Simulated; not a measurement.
**Is this Ti2Ga3 structure a true minimum?**

It was relaxed at this level from a cell as deposited in COD.

The calculation used DFT PBE, scalar-relativistic, plane waves, PAW. Settings: cutoff 420 eV, Γ-centred mesh 6×6×10 on the computed 10-atom cell, Gaussian smearing of 0.10 eV; no spin polarisation.

The cell below (10 atoms, space group P4/m (No. 83)) is relaxed within its symmetry.

```
Ti Ga
1.0
     6.30041    0.00000    0.00000
     0.00000    6.30041    0.00000
     0.00000    0.00000    3.99813
Ti Ga
4 6
Cartesian
  1.9117 0.8003 1.9991
  5.5002 1.9117 1.9991
  4.3887 5.5002 1.9991
  0.8003 4.3887 1.9991
  0.0000 0.0000 0.0000
  3.1502 3.1502 1.9991
  1.1501 2.4923 0.0000
  3.8081 1.1501 0.0000
  5.1503 3.8081 0.0000
  2.4923 5.1503 0.0000
```

For the test it was strained at random (σ = 1.5 % a component), the atoms were moved at random (σ = 0.15 Å), and all was relaxed again on a coarse 6×4×4 mesh (in the run’s order of axes) with 0.20 eV smearing, with no symmetry imposed.

Task: What happens?

Result: It returns, within 1 meV/atom of the unmoved cell on that mesh and with the same symmetry when read at 0.1 Å. So it is stable against the distortions that fit this cell and that this random move excites. Modes that don't fit the cell aren't tested.

Wall times with 10 atoms in the input, where recorded: PBE single point, 8.4 s; PBE cell relaxation (2 runs), 2.5 to 4.6 min each. They ran on one thread of Intel Xeon 6975P-C (Granite Rapids). The times give a sense of scale, and aren't a controlled comparison. The hosts were shared, and the program was a development build.
